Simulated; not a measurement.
## Ta$_{2}$C: what symmetry allows forces and stress to be

```
Ta C
1.0
     3.10590    0.00000    0.00000
    -1.55295    2.68979    0.00000
     0.00000    0.00000    4.94640
Ta C
2 1
Direct
  0.33333 0.66667 0.25201
  0.66667 0.33333 0.74799
  0.00000 0.00000 0.04549
```

Computed with DFT PBEsol, scalar-relativistic, plane waves, PAW.

Settings: cutoff 420 eV, Γ-centred mesh 15×15×8 on the computed 3-atom cell, Gaussian smearing of 0.10 eV; no spin polarisation.

This distorted cell has space group P3m1, with 6 operations.

**Question.** Without a calculation: in which directions can each atom feel a force?

**Answer.** A force must be left unchanged by every operation that keeps its atom in place, so it lies in the space that those operations leave fixed. Atoms that the group maps onto each other feel forces of one size.
```csv
atom,site symmetry,operations at the site,equivalent to atom,allowed force (Cartesian)
Ta1,3m.,6,1,"along (0.00, 0.00, 1.00)"
Ta2,3m.,6,2,"along (0.00, 0.00, 1.00)"
C3,3m.,6,3,"along (0.00, 0.00, 1.00)"
```

That leaves 3 independent force components of 9, tied by 1 condition that the forces sum to zero, so 2 remain. A relaxation in this cell that keeps the symmetry moves the atoms in these directions alone.

**Question.** And the stress tensor?

**Answer.** It must be invariant under the point group, which leaves 2 independent components: yz, xz, xy vanish; xx = yy.

**Question.** Do the computed values obey this?

**Answer.** Yes. Forces (eV/Å):
```
Ta1  0.000  0.000  2.291
Ta2  0.000  0.000  1.530
C3   0.000  0.000 -3.821
```

Stress (GPa, compression positive, xx yy zz yz xz xy): 1.60 1.60 -0.18 0.00 0.00 0.00. The program imposes the same operations on density, forces and stress, so this confirms the analysis and is no independent test of the calculation.

Spin–orbit coupling is left out, which can shift energies with elements as heavy as these.

Timing: the PBEsol single point behind this (3 atoms in its input) took 5.7 s on one thread (processor not recorded). The program was a development build.
